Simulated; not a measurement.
# ZrGeSe: the cost of one run

Method: DFT PBE, scalar-relativistic, plane waves, PAW, and further levels as typed in the inputs.

**1. The starting structure**

It takes space group P4/nmm (No. 129, tetragonal). Conventional cell: a = 3.690 Å, b = 3.690 Å, c = 8.240 Å, α = 90.00°, β = 90.00°, γ = 90.00°. Zr (site symmetry 4mm) has 5 Se at 2.77 to 2.88 Å and 4 Ge at 2.88 Å as nearest neighbours. Ge (site symmetry -4m2) has 4 Ge at 2.61 Å and 4 Zr at 2.88 Å as nearest neighbours. Se (site symmetry 4mm) is surrounded by 5 Zr at 2.77 to 2.88 Å.

As a file:

```
Zr Ge Se
1.0
     3.69000    0.00000    0.00000
     0.00000    3.69000    0.00000
     0.00000    0.00000    8.24000
Zr Ge Se
2 2 2
Direct
  0.00000 0.50000 0.26800
  0.50000 0.00000 0.73200
  0.00000 0.00000 0.00000
  0.50000 0.50000 0.00000
  0.00000 0.50000 0.61800
  0.50000 0.00000 0.38200
```

The structure rests on an entry of the Crystallography Open Database; cell or positions may have been set otherwise for this series.

**2. Relaxing cell and atoms: ZrGeSe, no spin**

Input file input.yaml:

```yaml
crystal:
  lattice:
    - [3.69, 0.0, 0.0]
    - [0.0, 3.69, 0.0]
    - [0.0, 0.0, 8.24]
  atoms:
    - { symbol: Zr, position: [0.0, 0.5, 0.268] }
    - { symbol: Zr, position: [0.5, 0.0, 0.732] }
    - { symbol: Ge, position: [0.0, 0.0, 0.0] }
    - { symbol: Ge, position: [0.5, 0.5, 0.0] }
    - { symbol: Se, position: [0.0, 0.5, 0.618] }
    - { symbol: Se, position: [0.5, 0.0, 0.382] }
scf:
  occupations: { method: gaussian, width: 0.05 }
output:
  forces: true
  stress: true
hamiltonian:
  xc: pbe
kpoints:
  mp_grid: { grid: [16, 16, 8] }
relax:
  f_tol: 0.003
  cell: { stress_tol: 0.03 }
```

Command:

```
$ dft run input.yaml --threads 8 --pin off --max-ram 20480MiB --backend cpu --events-out ev --progress --plain --runs-dir out
```

Q: Estimate wall time and peak memory on 8 threads of AMD EPYC 9R45 (Zen 5), shared host.

About 24 s, with a peak of 1.3 GiB.
